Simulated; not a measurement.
## In$_{3}$Co, a database entry at a rescaled volume

```yaml
crystal:
  lattice:
    - [6.83834, 0.00000, 0.00000]
    - [0.00000, 6.83834, 0.00000]
    - [0.00000, 0.00000, 7.10370]
  atoms:
    - { symbol: In, position: [0.15420, 0.34580, 0.00000] }
    - { symbol: In, position: [0.34580, 0.84580, 0.00000] }
    - { symbol: In, position: [0.84580, 0.65420, 0.00000] }
    - { symbol: In, position: [0.65420, 0.15420, 0.00000] }
    - { symbol: In, position: [0.34580, 0.84580, 0.50000] }
    - { symbol: In, position: [0.15420, 0.34580, 0.50000] }
    - { symbol: In, position: [0.65420, 0.15420, 0.50000] }
    - { symbol: In, position: [0.84580, 0.65420, 0.50000] }
    - { symbol: In, position: [0.00000, 0.00000, 0.25000] }
    - { symbol: In, position: [0.00000, 0.00000, 0.75000] }
    - { symbol: In, position: [0.50000, 0.50000, 0.75000] }
    - { symbol: In, position: [0.50000, 0.50000, 0.25000] }
    - { symbol: Co, position: [0.35000, 0.15000, 0.25000] }
    - { symbol: Co, position: [0.15000, 0.65000, 0.75000] }
    - { symbol: Co, position: [0.65000, 0.85000, 0.25000] }
    - { symbol: Co, position: [0.85000, 0.35000, 0.75000] }
```

Single point with PBE, no spin polarisation. Cutoff 420 eV, PAW datasets, 5×5×5 Γ-centred k mesh, fermi-dirac filling (width 0.1 eV).

**Question.** What does the stress say?

**Answer.** The pressure is 1.6 GPa (compression positive), so with the atoms held at these fractions the cell would first expand.

**Question.** Which atom feels the largest force, and which way?

**Answer.** The largest is on In2 (and as large on other atoms): 0.28 eV/Å, components (0.07, 0.07, 0.27). It makes 154° with the line to a nearest neighbour, Co14 at 2.60 Å, pointing away from it.

**Question.** Describe some of the short contacts.

**Answer.** In–Co at 2.60 Å: least valence density 0.34 e/Å³ and ELF 0.34 there. Co–Co at 2.90 Å: least valence density 0.20 e/Å³ and ELF 0.32 there. In–In at 2.98 Å: least valence density 0.22 e/Å³ and ELF 0.35 there. These are pseudo-fields; inside the PAW spheres they differ from the all-electron ones.

**Question.** What is the formation energy?

**Answer.** -0.01 eV an atom against the elements' usual phases (free molecules for gases, crystals otherwise, with no correction for O₂ or N₂), too near zero to call. Relaxing would lower it.

**Question.** Metal or insulator?

**Answer.** It is a metal, with about 6.5 states/eV a cell as the mean within 0.25 eV of the Fermi level, mostly Co d (54 %) and In p (36 %).

**Question.** Give the Bader charges.

**Answer.** Bader charges in e: In +0.12 to +0.16, Co -0.44. In the mean In gives up most and Co takes most.

Origin: a database entry at a rescaled volume. Caveats: no spin polarisation, so a magnetic state may lie lower.

Run time: the run behind this (16 atoms in its input) took 3.6 min on one thread (processor not recorded). The program was a development build.
